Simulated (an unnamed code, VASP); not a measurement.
## One calculation of HgS, two programs

INCAR

```
  ALGO = Normal
  EDIFF = 1E-7
  EDIFFG = -0.02
  ENCUT = 600
  GGA = PS
  IBRION = 2
  ISIF = 3
  ISMEAR = -1
  LASPH = True
  LCHARG = False
  LREAL = False
  LWAVE = False
  NELM = 80
  NSW = 60
  PREC = Accurate
  SIGMA = 0.05
```

The input KPOINTS:

```
k-points
0
Gamma
  8 8 8
```

POSCAR

```
HgS
1.0
    0.0000000000      2.9258500000      2.9258500000
    2.9258500000      0.0000000000      2.9258500000
    2.9258500000      2.9258500000      0.0000000000
Hg S
1 1
Direct
    0.0000000000      0.0000000000      0.0000000000
    0.7500000000      0.7500000000      0.7500000000
```

File input.yaml:

```yaml
crystal:
  lattice:
    - [0.0, 2.92585, 2.92585]
    - [2.92585, 0.0, 2.92585]
    - [2.92585, 2.92585, 0.0]
  atoms:
    - { symbol: Hg, position: [0.0, 0.0, 0.0] }
    - { symbol: S, position: [0.75, 0.75, 0.75] }
hamiltonian:
  xc: pbesol
  pseudopotentials: { kind: paw }
kpoints:
  mp_grid: { grid: [8, 8, 8] }
scf:
  occupations: { method: fermi_dirac, width: 0.05 }
output:
  forces: true
  stress: true
relax:
  f_tol: 0.01
  max_steps: 40
  cell: { stress_tol: 0.05 }
```

Measurements of this composition are mostly on another form, of space group No. 152.

Alike in both runs: task relaxation of cell and atoms; functional PBEsol; k mesh 8 × 8 × 8; occupations fermi-dirac, width 0.05 eV; no spin polarisation.

```csv
,VASP,unnamed code
version,VASP 6.6.1,unnamed code
potentials or method,"VASP PAW PBE potentials, release 64 (Hg, S)",unnamed-code PAW
plane-wave cutoff (eV),600,420
valence electrons in the cell,18,26
```

VASP gave:

| Quantity | Value |
| --- | --- |
| relaxed volume (Å³/atom) | 25.53 |
| relaxed cell length with the largest relative difference (Å) | 4.164 |
| energy change over the relaxation (meV/atom) | -2 |

Q: Which values does the unnamed code return?

A: Relaxed volume (Å³/atom): 25.37; relaxed cell length with the largest relative difference (Å): 4.155; energy change over the relaxation (meV/atom): -1.

The two sets of potentials don't hold the same shells in valence.

Caveats: the PAW data sets were made with another functional, which shifts forces and pressure a little (VASP); the plane-wave basis is chosen anew once the cell has moved, so the energies of steps on either side of that aren't comparable (unnamed code); the PAW data sets come from PBE, with cores solved anew for the run's functional, which leaves a small shift of forces and pressure (unnamed code). The runs have no spin-orbit coupling, so splittings on Hg are missing. Zero-point motion and thermal expansion aren't in these numbers.

Time and hardware:

- unnamed code: 7.2 s of wall time on 2 threads of an Intel Xeon at 2.5 GHz (Skylake/Cascade Lake), started by `dft run input.yaml --threads 2 --pin off --max-ram 5632MiB --backend cpu --events-out ev --progress --plain --runs-dir out`.

Each run was timed once on a shared host, so it is rough. The unnamed code's time covers its whole relaxation, of 3 steps. The unnamed code was a development build.
